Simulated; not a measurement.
# A single-point run on CaSe

One self-consistent run on CaSe (a database structure at a slightly changed volume), nothing relaxed, to see whether it is a metal or has a gap, how the charge is shared and how far the cell is from equilibrium.

The COD entry's cell or inner coordinates are ideal or old and differ from later refinements, so a difference from it is no clean test against experiment.

All numbers below are computed with an electronic-structure code (DFT, PBE, no spin polarisation, plane waves, PAW).

### 1 Geometry

The structure is cubic, space group Fm-3m (No. 225). Conventional cell: a = 5.935 Å, b = 5.935 Å, c = 5.935 Å, α = 90.00°, β = 90.00°, γ = 90.00°. Around Ca (site symmetry m-3m) lie 6 Se at 2.97 Å. Se (site symmetry m-3m) has 6 Ca at 2.97 Å as nearest neighbours.

Its coordinates follow in the input file.

It is a restart: the density comes from an earlier run on this cell.

### 2 The calculation

input.yaml

```yaml
crystal:
  lattice:
    - [0.0, 2.967743, 2.967743]
    - [2.967743, 0.0, 2.967743]
    - [2.967743, 2.967743, 0.0]
  atoms:
    - { symbol: Ca, position: [0.0, 0.0, 0.0] }
    - { symbol: Se, position: [0.5, 0.5, 0.5] }
  symmetry: { tolerance: 0.0003 }
kpoints:
  mp_grid: { grid: [8, 8, 8], shift: [0, 0, 0] }
  band_path:
    path:
      - [0.0, 0.0, 0.0]
      - [0.5, 0.0, 0.5]
      - [0.625, 0.25, 0.625]
      - [0.375, 0.375, 0.75]
      - [0.0, 0.0, 0.0]
      - [0.5, 0.5, 0.5]
      - [0.5, 0.25, 0.75]
      - [0.5, 0.0, 0.5]
    npoints: 20
magnetization:
  spin_polarized: false
scf:
  occupations: { method: fermi_dirac }
  lower_state_search: "off"
  max_iter: 200
hamiltonian:
  pseudopotentials: { kind: paw }
  xc: pbe
basis:
  ecutwfc: 420
  fft_grid_basis: typed
output:
  forces: true
  stress: true
  eigenvalues: true
  bader: true
  populations: true
  elf: true
  write_potential: true
  volumetric_format: npy
  dos:
    e_range: [-12, 8]
    de: 0.05
    projected: { site_lists: { Ca: [Ca], Se: [Se] } }
  write_density: true
checkpoint:
  read: saved_state
```

The run is started by

```
> dft run input.yaml --threads 1 --pin off --max-ram 2560MiB --backend cpu --events-out ev --progress --plain --runs-dir out
```

What does the calculation give? Wanted: largest force; pressure; gap; least direct gap; Bader charges.

The runs gave:

| quantity | value |
| --- | --- |
| largest force | 0.000 eV/Å |
| pressure | 0.6 GPa |
| formation energy (elements from separate runs) | -2.03 eV/atom |
| gap (mesh and path) | 2.06 eV, indirect |
| least direct gap | 2.98 eV |
| Bader charges | Ca +1.45, Se -1.45 e |

In words: The levels show a gap of 2.06 eV, with the least direct gap at 2.98 eV. Gaps from semilocal functionals tend to lie below the measured ones. Against the elements' reference phases (Ca fcc, Se trigonal (grey) selenium; separate runs with the same functional) the formation energy is -2.03 eV per atom, a bound cell by that test. At the density minimum between Ca and Se (2.97 Å) the ELF is 0.12 and the density 0.16 e/Å³, a closed-shell (ionic or weak) contact. By Bader's partition Ca gives up most (+1.45 e) and Se takes most (-1.45 e).

Measured gap of CaSe: 3.85 eV (indirect; 2 K; a printed reference work, monograph, original work of 1988). This calculation gives 2.06 eV (-46.6 %). The calculation is for zero temperature, without spin-orbit coupling, at a pressure of 0.6 GPa, and reads a Kohn-Sham gap on the points sampled.

**Sources of the measured values.**

From a printed reference work, monograph, original work of 1988, for a bulk crystal of CaSe at 2 K: band gap 3.85 eV (indirect).

Time and hardware: the run behind this (2 atoms in its input) needed 12 s of wall time on one thread of Arm Neoverse V1, with a peak memory of 0.33 GiB. The host was shared, and the program was a development build.
